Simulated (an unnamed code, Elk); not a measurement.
## BeSe: eigenvalues along the path

```
Be Se
1.0
     0.00000    2.53500    2.58570
     2.53500    0.00000    2.58570
     2.53500    2.53500    0.00000
Be Se
1 1
Direct
  0.00000 0.00000 0.00000
  0.75000 0.75000 0.75000
```

Atoms are numbered in the order listed.

The cell comes from COD entry 9008837, which wasn't checked; take it as a given geometry. It differs from other determinations. The listed cell was then made from it by scaling, straining or moving an atom.

Method: Elk 11.2.3 with local patches, DFT, PBE, all-electron APW+lo, Dirac cores, scalar-relativistic bands.

Settings: a Γ-centred 8×8×8 k mesh, Fermi–Dirac smearing of 0.0136 eV, R·Kmax = 8 on the mean sphere radius, lmax = 10, no spin polarisation; the unnamed code's LAPW agrees with Elk's plain run of this crystal within 0.15 eV in the gap (where the two part, Elk's levels and gaps are left out).

Path points, in fractions of the reciprocal vectors: Γ (0.000, 0.000, 0.000), X (0.500, 0.000, 0.500), P (0.750, 0.250, 0.500), N (0.500, 0.500, 0.500), M (0.500, 0.500, 0.000), S (0.630, 0.630, 0.260), S0 (0.370, 0.370, 0.740). Levels in eV from the valence-band top; bands 6 to 14, counted from the lowest band of the run. The gap is 2.50 eV, indirect from Γ to X (0.5, 0, 0.5).

```
# k(1/Å) point b6 b7 b8 b9 b10 b11 b12 b13 b14
0.000 Γ -13.99 -0.11 0.00 0.00 4.50 4.97 4.97 5.01 12.18
0.207 - -13.90 -0.58 -0.42 -0.33 4.60 5.34 5.41 5.52 11.19
0.413 - -13.62 -1.75 -1.10 -1.03 4.22 6.24 6.50 6.72 9.74
0.620 - -13.19 -2.99 -1.80 -1.75 3.69 5.80 7.92 8.24 10.35
0.826 - -12.69 -4.09 -2.36 -2.33 3.14 4.85 9.45 9.84 12.07
1.033 - -12.26 -4.89 -2.72 -2.69 2.68 4.28 10.95 11.31 13.75
1.239 X -12.08 -5.19 -2.84 -2.81 2.50 4.10 11.87 11.89 14.98
1.442 - -12.07 -5.09 -3.07 -2.99 3.05 4.57 10.93 11.23 14.34
1.644 - -12.06 -4.80 -3.59 -3.30 4.46 5.81 8.81 9.56 13.94
1.847 P -12.05 -4.53 -3.97 -3.43 5.99 7.00 7.19 7.97 13.86
2.066 - -12.14 -4.82 -3.85 -2.81 5.68 6.19 8.30 8.60 11.64
2.285 - -12.34 -5.38 -2.93 -2.00 5.35 5.61 8.56 9.69 10.35
2.504 - -12.52 -5.76 -1.72 -1.44 4.81 5.77 6.60 10.23 12.24
2.723 N -12.59 -5.89 -1.24 -1.06 4.37 5.89 6.03 10.07 13.68
2.936 - -12.77 -5.45 -1.16 -0.98 4.40 5.94 6.06 9.96 12.76
3.150 - -13.18 -4.29 -0.92 -0.77 4.47 5.96 6.04 9.21 11.64
3.363 - -13.60 -2.68 -0.57 -0.45 4.57 5.71 5.72 7.60 11.16
3.576 - -13.89 -0.97 -0.23 -0.14 4.63 5.21 5.23 5.82 11.69
3.789 Γ -13.99 -0.11 0.00 0.00 4.50 4.97 4.97 5.01 12.18
3.992 - -13.90 -0.68 -0.31 -0.31 4.62 5.35 5.44 5.44 10.84
4.194 - -13.63 -1.84 -0.97 -0.97 4.28 6.24 6.59 6.59 9.43
4.397 - -13.23 -3.09 -1.66 -1.66 3.78 5.83 8.06 8.06 10.13
4.599 - -12.75 -4.21 -2.21 -2.21 3.24 4.97 9.64 9.64 11.89
4.802 - -12.34 -5.02 -2.55 -2.55 2.81 4.45 11.13 11.13 13.61
5.004 M -12.16 -5.32 -2.67 -2.67 2.64 4.29 11.88 11.88 14.79
5.156 - -12.16 -5.26 -2.98 -2.62 2.93 4.59 11.53 11.58 13.82
5.308 - -12.14 -5.09 -3.63 -2.45 3.42 5.62 10.71 10.91 12.31
5.460 S -12.16 -4.84 -4.23 -2.19 3.87 7.23 9.70 10.09 10.92
5.706 - -12.31 -5.25 -3.51 -1.79 4.43 7.87 8.18 9.11 11.17
5.952 - -12.51 -5.73 -2.07 -1.30 4.96 5.91 6.65 10.26 12.32
6.199 - -12.59 -5.89 -1.24 -1.06 4.37 5.89 6.03 10.07 13.68
6.445 - -12.51 -5.73 -2.07 -1.30 4.96 5.91 6.65 10.26 12.32
6.692 - -12.31 -5.25 -3.51 -1.79 4.43 7.87 8.18 9.11 11.17
6.938 S0 -12.16 -4.84 -4.23 -2.19 3.87 7.23 9.70 10.09 10.92
7.154 - -12.32 -4.85 -4.08 -1.68 4.55 8.28 8.72 9.28 10.17
7.370 - -12.68 -4.62 -3.28 -1.10 5.22 7.06 7.43 8.31 10.53
7.587 - -13.15 -3.75 -2.31 -0.58 5.43 6.13 6.52 7.80 10.17
7.803 - -13.59 -2.41 -1.30 -0.22 5.03 5.48 5.89 7.31 10.57
8.019 - -13.89 -0.88 -0.46 -0.05 4.69 5.10 5.32 5.82 11.72
8.235 Γ -13.99 -0.11 0.00 0.00 4.50 4.97 4.97 5.01 12.18
```

Wall time of the runs with 2 atoms in the input: unnamed code, 12 s. They ran on one thread of Intel Xeon 6975P-C (Granite Rapids) or Intel Xeon Platinum 8488C (Sapphire Rapids), where recorded. Some hosts were shared with other jobs. The unnamed code was a development build.
